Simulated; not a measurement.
Fe2P: reading a single point

```
Fe P
1.0
     5.91071    0.00000    0.00000
    -2.95535    5.11882    0.00000
     0.00000    0.00000    3.48357
Fe P
6 3
Cartesian
  1.5180 0.0000 0.0000
  2.1963 3.8042 0.0000
  -0.7590 1.3147 0.0000
  3.5146 0.0000 1.7418
  1.1981 2.0751 1.7418
  -1.7573 3.0437 1.7418
  0.0000 3.4125 0.0000
  2.9554 1.7063 0.0000
  0.0000 0.0000 1.7418
```

Method: r2SCAN, no spin polarisation; PAW, plane waves to 500 eV, 7×7×10 Γ-centred mesh, gaussian occupations (width 0.0956 eV), atoms fixed.

- Electronic structure: It is a metal, with about 12 states/eV a cell as the mean within 0.25 eV of the Fermi level, mostly Fe d (95 %).
- Charges: Bader charges in e: Fe +0.27 to +0.49, P -0.80 to -0.74. In the mean Fe gives up most and P takes most.
- Forces: The largest is on Fe5 (and as large on other atoms): 0.78 eV/Å, components (-0.39, -0.68, 0.00). It makes 0° with the line to a nearest neighbour, P9 at 2.40 Å, pointing towards it.
- Stress: The pressure is -25.2 GPa (compression positive), so with the atoms held at these fractions the cell would first shrink. The principal stresses -28.7, -28.7, -18.0 GPa differ, so its shape would change too.

Origin: a database entry at a rescaled volume. Caveats: no spin polarisation, so a magnetic state may lie lower; atoms or cell far from equilibrium.

Run time: the run behind this (9 atoms in its input) took 3.1 min of wall time on one thread (processor not recorded). The program was a development build.
